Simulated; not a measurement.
# TiPd (Pm-3m): notebook, part 2 of 2

Earlier steps stand in the parts before.

**4. Band structure, PBE, spin-orbit coupling, no magnetisation**

The input, input.yaml:

```yaml
crystal:
  lattice:
    - [3.18, 0.0, 0.0]
    - [0.0, 3.18, 0.0]
    - [0.0, 0.0, 3.18]
  atoms:
    - { symbol: Pd, position: [0.0, 0.0, 0.0] }
    - { symbol: Ti, position: [0.5, 0.5, 0.5] }
hamiltonian:
  xc: pbe
  pseudopotentials: { kind: paw_fr }
magnetization:
  noncollinear: true
  spin_orbit: true
kpoints:
  mp_grid: { grid: [6, 6, 6] }
  band_path:
    path:
      - [[0.0, 0.0, 0.0], [0.0, 0.5, 0.0], [0.5, 0.5, 0.0], [0.0, 0.0, 0.0], [0.5, 0.5, 0.5], [0.0, 0.5, 0.0]]
      - [[0.5, 0.5, 0.0], [0.5, 0.5, 0.5]]
    npoints: 14
scf:
  occupations: { method: fermi_dirac, width: 0.05 }
  n_extra_bands: 6
output:
  forces: true
  stress: true
  eigenvalues: true
  fatbands: false
  write_density: true
  write_potential: true
  elf: true
  volumetric_format: npy
```

On the command line:

```sh
> dft run input.yaml --threads 2 --pin off --max-ram 5632MiB --backend cpu --events-out ev --progress --plain --runs-dir out
```

It took 6.9 s on 2 threads of Intel Xeon Platinum 8259CL at 2.50GHz (Skylake/Cascade Lake), shared host; peak memory 0.5 GiB.

It converged, with:

| Quantity | Value |
| --- | --- |
| Free energy | -9475.5979 eV |
| Pressure | -0.9 GPa |
| Band gap on the k mesh | none (metal or under the smearing width) |

Levels at the corners of the path, in eV from the Fermi level:
```
point  band 26  band 27  band 28  band 29  band 30  band 31  band 32  band 33  band 34  band 35
    Γ    -3.18    -2.92    -2.92     0.40     0.40     0.40     0.40     2.04     2.04     2.04
    X    -3.32    -2.68    -2.68    -0.89    -0.89    -0.64    -0.64     0.30     0.30     0.35
    M    -2.03    -0.80    -0.80     0.31     0.31     0.48     0.48     0.82     0.82     2.08
    Γ    -3.18    -2.92    -2.92     0.40     0.40     0.40     0.40     2.04     2.04     2.04
    R    -1.98    -1.83    -1.83    -1.67    -1.67    -1.67    -1.67     2.28     2.28     2.28
    X    -3.32    -2.68    -2.68    -0.89    -0.89    -0.64    -0.64     0.30     0.30     0.35
    M    -2.03    -0.80    -0.80     0.31     0.31     0.48     0.48     0.82     0.82     2.08
    R    -1.98    -1.83    -1.83    -1.67    -1.67    -1.67    -1.67     2.28     2.28     2.28
```

**5. Band structure, LDA**

input.yaml: that of step 4 with these lines changed.

```diff
@@ -9,9 +9,6 @@
 hamiltonian:
-  xc: pbe
-  pseudopotentials: { kind: paw_fr }
-magnetization:
-  noncollinear: true
-  spin_orbit: true
+  xc: lda
+  pseudopotentials: { kind: paw }
 kpoints:
-  mp_grid: { grid: [6, 6, 6] }
+  mp_grid: { grid: [8, 8, 8] }
   band_path:
@@ -28,3 +25,3 @@
   eigenvalues: true
-  fatbands: false
+  fatbands: true
   write_density: true
```

Potentials or basis: built-in PAW.

On the command line:

```sh
> dft run input.yaml --threads 2 --pin off --max-ram 5632MiB --backend cpu --events-out ev --progress --plain --runs-dir out
```

Log:

```text
Warning: RAYON_NUM_THREADS=2 ignored (pool sized by the plan → 2); use --threads N
scf.n_extra_bands = 6 over 15 filled bands (N_el = 30.0): the run solves 21 bands
Engine: dft, x86_64-unknown-linux-gnu
Pseudopotentials: kind: paw
Pseudopotential: Pd, paw, valence charge 18, recommended cutoff 420 eV (normal), Pd.paw
Pseudopotential: Ti, paw, valence charge 12, recommended cutoff 420 eV (normal), Ti.paw
Functional definition: SPW92
  exchange = slater_x
  correlation = pw_c
Crystal: 2 atoms, lattice volume = 32.157 Å³
Basis set: ecut = 420 eV, 619 PW (Γ)
Bands: 21, of which v1, the nominal top of the filled ones, is band 15 counted from 1 (14 counted from 0)
Symmetry: 48 space group operations
Space group: Pm-3m (ITA 221), of the structure as read, at distance tolerance 3.2e-5 Å
[... 39 lines left out ...]
  E_ewald      = -3790.755485
  E_core_change = 1.006684  (= ΣΔE_core)
  E_smearing   = -0.029813  (= −TS)
  E_closure    = 0.000000  (closes the sum)
  Σ components = -9295.786314   (vs F -9295.786314, Δ=0.00e0)
--- Forces (eV/Å), atoms counted from 1 ---
  atom   1  Pd    -0.00000000     0.00000000     0.00000000
  atom   2  Ti     0.00000000    -0.00000000    -0.00000000
  max |Σ_I F_I| component: 2.16e-29 eV/Å
--- Stress (GPa, compression-positive) ---
      -11.506478      -0.000000       0.000000
        0.000000     -11.506478       0.000000
        0.000000       0.000000     -11.506478
  P = ⅓ Tr σ = -11.5065 GPa (-115.065 kbar)
--- Band table (eV; the first three rows and the last of 35) ---
  k-point 0: bands = ["-68.3334", "-40.3559", "-34.0880", "-34.0880", "-34.0880", "-16.8157", "-16.8157", "-16.8157", "9.3033", "11.5164", "11.5164", "13.5945", "13.5945", "13.5945", "17.0216", "17.0216", "18.6889", "18.6889", "18.6889", "24.5115", "24.5115"]
  k-point 1: bands = ["-68.3331", "-40.3542", "-34.0937", "-34.0874", "-34.0874", "-16.8401", "-16.8145", "-16.8145", "9.5834", "11.6194", "11.6768", "13.5484", "13.5484", "13.6465", "16.8580", "17.0777", "18.3384", "18.3384", "18.6052", "23.3239", "25.2075"]
  k-point 2: bands = ["-68.3323", "-40.3502", "-34.1073", "-34.0859", "-34.0859", "-16.8988", "-16.8117", "-16.8117", "10.3563", "11.8967", "12.1009", "13.4413", "13.4413", "13.7793", "16.4346", "17.1154", "17.6653", "17.6653", "18.3965", "21.2162", "26.9054"]
  k-point 34: bands = ["-68.3265", "-40.3137", "-34.1231", "-34.1231", "-34.1231", "-16.9456", "-16.9456", "-16.9456", "12.2674", "12.2674", "12.2674", "14.7273", "14.7273", "14.9088", "14.9088", "14.9088", "18.8619", "18.8619", "23.1650", "24.8236", "24.8236"]
```

Run time: 1.9 s. Hardware: 2 threads of Intel Xeon Platinum 8259CL at 2.50GHz (Skylake/Cascade Lake), shared host; peak memory 0.38 GiB.

What came out:

```
Free energy            : -9295.7863 eV
Pressure               : -11.5 GPa
Band gap on the k mesh : none (metal or under the smearing width)
```

Levels at the corners of the path, in eV from the Fermi level:
```csv
point,band 12,band 13,band 14,band 15,band 16,band 17,band 18,band 19
Γ,-2.96,-2.96,-2.96,0.47,0.47,2.13,2.13,2.13
X,-3.26,-3.26,-2.57,-0.83,-0.53,0.38,0.38,1.53
M,-3.89,-1.87,-0.71,0.55,0.55,0.88,2.17,2.17
Γ,-2.96,-2.96,-2.96,0.47,0.47,2.13,2.13,2.13
R,-1.83,-1.83,-1.65,-1.65,-1.65,2.31,2.31,6.61
X,-3.26,-3.26,-2.57,-0.83,-0.53,0.38,0.38,1.53
M,-3.89,-1.87,-0.71,0.55,0.55,0.88,2.17,2.17
R,-1.83,-1.83,-1.65,-1.65,-1.65,2.31,2.31,6.61
```

Caveat: the PAW data sets come from PBE, with cores solved anew for the run's functional, which leaves a small shift of forces and pressure.

**6. Overview**

```csv
task,level,spin,k mesh,q mesh,points for each segment of the path,gap on the mesh (eV),pressure (GPa)
phonons,PBE,off,6 × 6 × 6,2 × 2 × 2,8,none,-
band structure,PBE,off,8 × 8 × 8,-,14,none,-0.5
band structure,PBE,"SOC, no magnetisation",6 × 6 × 6,-,14,none,-0.9
band structure,LDA,off,8 × 8 × 8,-,14,none,-11.5
```

Alike in all rows: potentials or basis built-in PAW; cell as given; cutoff (eV) 420; smearing fermi-dirac 0.05 eV.

Every run on the cell as given and a fine mesh finds a metal. The pressure there spans -11.5 GPa (LDA) to -0.5 GPa (PBE); a positive pressure means that this level wants a larger cell, a negative one a smaller.

Caveats: some modes are imaginary (some runs); some levels weren't fully converged (some runs); the PAW data sets come from PBE, with cores solved anew for the run's functional, which leaves a small shift of forces and pressure (some runs).

Total energies depend on the potentials used, so only differences within one code and one set of settings carry meaning.
